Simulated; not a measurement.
Runs of the program on TlBi2. The structure is hexagonal, space group P6/mmm (No. 191). The conventional cell has a = 5.709 Å, b = 5.709 Å, c = 3.394 Å, α = 90.00°, β = 90.00°, γ = 120.00°. Bi (site symmetry -6m2) is surrounded by 5 Bi at 3.30 to 3.39 Å and 6 Tl at 3.71 Å. Around Tl (site symmetry 6/mmm) lie 2 Tl at 3.39 Å and 12 Bi at 3.71 Å. The cell is a database's computed one.

```csv
level,gap on the mesh (eV),pressure (GPa),relaxed volume (Å³/atom)
RPBE+D3(BJ),none,0.0,23.08
PBEsol+D4,none,0.0,29.64
revPBE+D4,none,0.0,(a)
BLYP+D3(BJ),none,0.0,31.41
```

Alike in all rows: task relaxation of cell and atoms; potentials or basis built-in PAW; no spin polarisation; cell relaxed; k mesh 6 × 6 × 8; cutoff (eV) 420; smearing fermi-dirac 0.05 eV.

Fill in the values left out.

(a) 30.99.

Caveats: the plane-wave basis is chosen anew once the cell has moved, so the energies of steps on either side of that aren't comparable; spin-orbit coupling is left out, which moves the levels of the heavy elements; pairwise dispersion overbinds metals, which lowers pressure and volume; the PAW data sets come from PBE, with cores solved anew for the run's functional, which leaves a small shift of forces and pressure; the volume moved by over 15 % (some runs).

A k mesh can miss the band edges, and the runs leave out spin-orbit coupling on Bi, Tl.

A gap of «none» marks a metal or a gap under the smearing width.

Wall times with 3 atoms in the input: revPBE+D4 cell relaxation, 11 s; BLYP+D3(BJ) cell relaxation, 11 s; PBEsol+D4 cell relaxation, 14 s; RPBE+D3(BJ) cell relaxation, 22 s. They ran on 2 threads of Arm Neoverse V1. Launch command: `dft run input.yaml --threads 2 --pin off --max-ram 5632MiB --backend cpu --events-out ev --progress --plain --runs-dir out`. This isn't a like-for-like benchmark. The hosts were shared with other jobs. The program was a development build.
